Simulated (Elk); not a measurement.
## Ta: changing the volume of the cell

It takes space group Im-3m (No. 229, cubic). Conventional cell: a = 3.303 Å, b = 3.303 Å, c = 3.303 Å, α = 90.00°, β = 90.00°, γ = 90.00°. Ta (site symmetry m-3m) has 8 Ta at 2.86 Å as nearest neighbours.

Kept alike: task band structure; functional PBEsol; k mesh 11 × 11 × 11; occupations fermi-dirac, width 0.05 eV; no spin polarisation. Program: Elk, all-electron APW+lo. The mesh is that of the run's cell of 1 atom. No spin-orbit coupling.

| volume of cell, f (times the cell shown) | free energy over the lowest row (meV/atom) |
| --- | --- |
| 0.85 | 255.39 |
| 0.9 | 83.23 |
| 0.95 | 5.25 |
| 1 | 0.00 |
| 1.05 | 50.61 |
| 1.1 | 140.33 |

The cell shown is the unstrained one; x, y and z are its Cartesian axes; atoms keep their fractions. For a metal such a mesh leaves the last digits unconverged.

The free energy is lowest at 1, and 255.39 meV an atom higher at 0.85.

Run times: 6 timed runs behind this (PBEsol band structure) took 18 to 21 s of wall time each (median 18 s), on 2 threads of Arm Neoverse N1. Launch command: `OMP_NUM_THREADS=2 elk`. The hosts were shared with other jobs.
